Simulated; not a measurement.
# YSn$_{3}$: what symmetry allows forces and stress to be

```yaml
crystal:
  lattice:
    - [0.00000, 3.82079, 3.82079]
    - [3.82079, 0.00000, 3.82079]
    - [3.82079, 3.82079, 0.00000]
  atoms:
    - { symbol: Y, position: [0.02944, 0.97056, 0.02944] }
    - { symbol: Sn, position: [0.50000, 0.50000, 0.50000] }
    - { symbol: Sn, position: [0.25000, 0.25000, 0.25000] }
    - { symbol: Sn, position: [0.75000, 0.75000, 0.75000] }
```

Method: DFT PBE, scalar-relativistic, plane waves, PAW.

Settings: cutoff 420 eV, Γ-centred mesh 8×8×8 on the computed 4-atom cell, Gaussian smearing of 0.10 eV; no spin polarisation.

This distorted cell has space group I4mm, with 8 operations.

Question: Without a calculation: in which directions can each atom feel a force?

Answer: A force must be left unchanged by every operation that keeps its atom in place, so it lies in the space that those operations leave fixed. Atoms that the group maps onto each other feel forces of one size.
```csv
atom,site symmetry,operations at the site,equivalent to atom,allowed force (Cartesian)
Y1,4mm,8,1,"along (0.00, 1.00, 0.00)"
Sn2,4mm,8,2,"along (0.00, 1.00, 0.00)"
Sn3,2mm.,4,3,"along (0.00, 1.00, 0.00)"
Sn4,2mm.,4,3,"along (0.00, 1.00, 0.00)"
```

That leaves 3 independent force components of 12, tied by 1 condition that the forces sum to zero, so 2 remain. A relaxation in this cell that keeps the symmetry moves the atoms in these directions alone.

Question: And the stress tensor?

Answer: It must be invariant under the point group, which leaves 2 independent components: yz, xz, xy vanish; xx = zz.

Question: Do the computed values obey this?

Answer: Yes. Forces (eV/Å):
```
Y1   0.000 -0.470  0.000
Sn2  0.000  0.030  0.000
Sn3  0.000  0.220  0.000
Sn4  0.000  0.220  0.000
```

Stress (GPa, compression positive, xx yy zz yz xz xy): 0.69 0.28 0.69 0.00 0.00 0.00. The program imposes the same operations on density, forces and stress, so this confirms the analysis and is no independent test of the calculation.

The PBE single point behind this (4 atoms in its input) took 38 s (wall time) on one thread (processor not recorded). The command was `dft run input.yaml --threads 1 --pin off --max-ram 1331MiB --backend cpu --events-out ev --progress --plain --runs-dir out`. The program was a development build.
